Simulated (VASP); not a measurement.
A run of VASP 6.6.1 is set up as follows.

Contents of INCAR:

```
PREC = Accurate
ENCUT = 520
EDIFF = 1E-6
ISMEAR = 0
SIGMA = 0.05
LREAL = F
LASPH = T
NELM = 80
ALGO = Normal
ISIF = 2
LWAVE = F
LCHARG = T
ISPIN = 2
MAGMOM = 0.31 0
LORBIT = 11
NUPDOWN = 4
METAGGA = R2SCAN
LMIXTAU = T
LUSE_VDW = T
IVDW_NL = 2
BPARAM = 11.95
CPARAM = 0.0093
LELF = T
```

File KPOINTS:

```
Automatic mesh
0
Gamma
  10 10 10
```

Contents of POSCAR:

```
SnP
1.0
   -1.9203422812      1.9203422812      3.0350411077
    1.9203422812     -1.9203422812      3.0350411077
    1.9203422812      1.9203422812     -3.0350411077
Sn P
1 1
Direct
    0.0006089000      0.0006089000      0.0000000000
    0.5713921000      0.5713921000      0.0000000000
```

Potentials or basis: VASP PAW PBE potentials, release 64 (Sn_d, P).

The run is started by

```sh
$ cat potpaw_PBE.64/Sn_d/POTCAR potpaw_PBE.64/P/POTCAR > POTCAR
$ mpirun -np 1 vasp_std > vasp.out
```

Question: Predict the pressure.

Answer: 23.4 GPa.

Question: What does it give for the largest force?

Answer: 1.129 eV/Å.

Stress tensor (GPa, compression positive):
```
22.93  0.00  0.00
 0.00 22.93  0.00
 0.00  0.00 24.25
```

Caveat: the moment is held away from its start; the PAW data sets were made with another functional, which shifts forces and pressure a little; the total moment is fixed, so each spin has its own Fermi level.

Run time: the VASP run behind this (2 atoms in its input) took 6.6 min of wall time on one MPI rank of Intel Xeon Platinum 8488C (Sapphire Rapids). The host was shared with other jobs, which can slow a run.
